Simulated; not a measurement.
**TeO2: the effect of functional**

Crystal: TeO2.

```
CELL_PARAMETERS angstrom
4.79600 0.00000 0.00000
0.00000 4.79600 0.00000
0.00000 0.00000 7.62600
ATOMIC_POSITIONS crystal
Te 0.52000 0.48000 0.75000
Te 0.98000 0.98000 0.50000
Te 0.48000 0.52000 0.25000
Te 0.02000 0.02000 0.00000
O 0.26800 0.14200 0.81800
O 0.35800 0.76800 0.06800
O 0.73200 0.85800 0.31800
O 0.64200 0.23200 0.56800
O 0.76800 0.35800 0.93200
O 0.85800 0.73200 0.68200
O 0.23200 0.64200 0.43200
O 0.14200 0.26800 0.18200
```

Alike in all runs:

| Quantity | Value |
| --- | --- |
| Program | unnamed code |
| Task | band structure |
| Potentials or basis | all-electron LAPW, scalar-relativistic |
| Basis error allowed | 0.002 eV/atom |
| k mesh | 6 × 6 × 4 |
| Occupations | fermi-dirac, width 0.05 eV |
| Spin | no spin polarisation |

```tsv
functional	cutoff	gap on the mesh (eV)	pressure (GPa)	largest force (eV/Å)
LDA	441 eV (chosen from the basis error)	?	?	?
PBEsol	440 eV (chosen from the basis error)	2.91	-0.4	0.72
r2SCAN	440 eV (chosen from the basis error)	3.36	-1.4	1.16
```

Problem. What does the run with functional LDA give?

Solution. gap on the mesh 2.90 eV; pressure -4.0 GPa; largest force 0.88 eV/Å.

Caveats: spin-orbit coupling is left out, which moves the levels of the heavy elements; the mesh misses the band edges, which the band path finds closer together; forces of over 1 eV/Å show positions far from the minimum, so gaps and moduli don't describe the material at rest (some runs).

Wall time of the runs with 12 atoms in the input: r2SCAN band structure, 97 s; PBEsol band structure, 1.7 min; LDA band structure, 1.7 min. They ran on 8 threads of Intel Xeon Platinum 8488C (Sapphire Rapids). Launch command: `dft run input.yaml --threads 8 --pin off --max-ram 24576MiB --backend cpu --events-out ev --progress --plain --runs-dir out`. This isn't a like-for-like benchmark. The hosts were shared, so the times are rough. The program was a development build.
